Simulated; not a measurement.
## BP under changes of volume

One of the cells (11.682 Å³/atom); the others are scaled copies at fixed shape and fractional positions:

```
P B
1.0
     0.00000    2.26900    2.26900
     2.26900    0.00000    2.26900
     2.26900    2.26900    0.00000
P B
1 1
Direct
  0.75000 0.75000 0.75000
  0.00000 0.00000 0.00000
```

| Property | Result |
| --- | --- |
| Program | unnamed code |
| Functional | r2SCAN |
| Potentials or basis | all-electron LAPW, scalar-relativistic |
| Cutoff | 281 eV (chosen from the basis error) |
| Basis error allowed | 0.001 eV/atom |
| k mesh | 10 × 10 × 10 |
| Occupations | fermi-dirac, width 0.05 eV |
| Spin | no spin polarisation |

| volume (Å³/atom) | energy over the lowest point (meV/atom) | pressure (GPa) | gap on the mesh (eV) |
| --- | --- | --- | --- |
| 10.981 | ? | ? | ? |
| 11.214 | 9.86 | 7.2 | 1.36 |
| 11.448 | 2.23 | 3.3 | 1.39 |
| 11.682 | 0.00 | -0.2 | 1.42 |
| 11.915 | 2.68 | -3.4 | 1.44 |
| 12.149 | 9.84 | -6.3 | 1.47 |
| 12.383 | 21.07 | -9.0 | 1.49 |

Problem. What does the run at 10.981 Å³/atom give?

Solution. Energy over the lowest point 23.45 meV/atom; pressure 11.5 GPa; gap on the mesh 1.33 eV.

Worked out: A Birch-Murnaghan fit of order 3 (a polynomial in V^(-2/3)) to the other rows has its minimum at 11.67 Å³/atom with B0 = V·E''(V) = 169 GPa and B' = 3.7. It gives 23.38 meV/atom at 10.981 Å³/atom, against the run's 23.45, and -dE/dV = 11.5 GPa, against 11.5. A straight line through the other rows of the gap, of slope 1.31 eV per unit of ln V, extrapolates to 1.33 eV, against the run's 1.33.

Energies are extrapolated to zero smearing.

A mesh can miss the band edges.

Run times: 7 timed runs behind this (r2SCAN single point; inputs of 2 atoms) needed 12 s of wall time each, on one thread of Arm Neoverse N1. Launch command: `dft run input.yaml --threads 1 --pin off --max-ram 3072MiB --backend cpu --events-out ev --progress --plain --runs-dir out`. The hosts were shared, so the times are rough. The program was a development build.
